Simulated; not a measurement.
A 4-atom cell of SnPbTe2 (P4/mmm) from a materials database, relaxed with r2SCAN+rVV10. It is tetragonal, P4/mmm (No. 123); conventional cell a = 4.533 Å, c = 6.426 Å, 33.01 Å³ an atom. Around Sn lie 6 Te at 3.21 Å; around Te lie 4 Sn at 3.21 Å and 2 Pb at 3.21 Å; around Te lie 4 Pb at 3.21 Å and 2 Sn at 3.21 Å; around Pb lie 6 Te at 3.21 Å.

```
Sn Te Pb
1.0
     4.53335    0.00000    0.00000
     0.00000    4.53335    0.00000
     0.00000    0.00000    6.42580
Sn Te Pb
1 2 1
Direct
  0.50000 0.50000 0.50000
  0.00000 0.00000 0.50000
  0.50000 0.50000 0.00000
  0.00000 0.00000 0.00000
```

4 runs of a PAW code on this cell differ in the functional (and in the settings that go with it). Levels are in eV from each run's valence top; v1 is the last filled band, c1 the first empty one.

Run A, mean stress -2.2 GPa (compression positive):
```
point     v4     v3     v2     v1    c1    c2
    Γ  -3.43  -1.94  -1.94  -1.92  2.55  3.30
    X  -1.78  -1.65  -1.20  -0.94  0.95  0.96
    M  -3.45  -3.45  -3.42  -3.42  2.55  2.55
    Z  -2.78  -2.78  -2.04  -1.89  1.82  2.06
    R  -1.46  -1.45  -0.57   0.00  0.01  0.04
    A  -4.44  -4.44  -0.91  -0.79  0.81  1.05
```

Run B, mean stress +0.6 GPa (compression positive):
```
point     v4     v3     v2     v1    c1    c2
    Γ  -4.13  -2.47  -2.47  -2.45  3.34  4.51
    X  -2.26  -2.12  -1.44  -1.08  1.72  1.79
    M  -4.17  -4.17  -4.14  -4.12  3.35  3.35
    Z  -3.40  -3.40  -2.45  -2.22  2.74  3.04
    R  -1.94  -1.93  -0.73   0.00  0.83  0.88
    A  -5.31  -5.31  -1.25  -1.07  1.67  1.97
```

Run C, mean stress +0.5 GPa (compression positive):
```
point     v4     v3     v2     v1    c1    c2
    Γ  -4.01  -2.37  -2.37  -2.35  2.76  3.87
    X  -2.20  -2.06  -1.40  -1.05  1.17  1.24
    M  -4.03  -4.03  -4.01  -3.99  2.77  2.77
    Z  -3.28  -3.28  -2.38  -2.16  2.17  2.46
    R  -1.89  -1.88  -0.70   0.00  0.30  0.34
    A  -5.14  -5.14  -1.20  -1.03  1.11  1.40
```

Run D, mean stress +0.9 GPa (compression positive):
```
point     v4     v3     v2     v1    c1    c2
    Γ  -3.82  -2.31  -2.31  -2.29  2.66  3.45
    X  -2.13  -1.99  -1.38  -1.02  0.87  1.03
    M  -3.84  -3.84  -3.83  -3.79  2.66  2.66
    Z  -3.14  -3.14  -2.30  -2.08  1.87  2.20
    R  -1.82  -1.81  -0.72   0.00  0.17  0.20
    A  -4.84  -4.84  -1.19  -1.02  0.84  1.16
```

Question: Match the runs to LDA, r2SCAN, HSE06, PBE0.

Answer: A is LDA, B is PBE0, C is HSE06, D is r2SCAN. In order of the gap: LDA 0.01, r2SCAN 0.17, HSE06 0.30, PBE0 0.83 eV.

No spin polarisation and no zero-point or thermal motion.

Spin-orbit coupling is left out; in compounds of Pb, Bi, Tl or Hg it can lower a gap by up to about 1 eV, split its edges or invert the bands.

The program warns that its thresholds are loose for a hybrid's stress.

Gaps or overlaps of about a tenth of an eV are at the limit of these meshes: between the points read a gap can be smaller or closed.

The meshes of the hybrids are coarse, so their gaps aren't converged to the digits shown.

Timing: 7 timed runs behind this (inputs of 4 atoms) needed 6.4 s to 2.4 min of wall time each (median 12 s), on 2 threads of Intel Xeon Platinum 8488C (Sapphire Rapids). For example: PBE band structure, 6.4 s; LDA single point, 7 s; r2SCAN single point, 7.4 s; r2SCAN+rVV10 relaxation, 39 s; HSE06 single point, 2.2 min; PBE0 single point, 2.4 min. Launch command: `dft run input.yaml --threads 2 --pin off --max-ram 2211MiB --backend cpu --events-out ev --progress --plain --runs-dir out`. The times give a sense of scale, and aren't a controlled comparison. The hosts were shared with other jobs. The program was a development build.
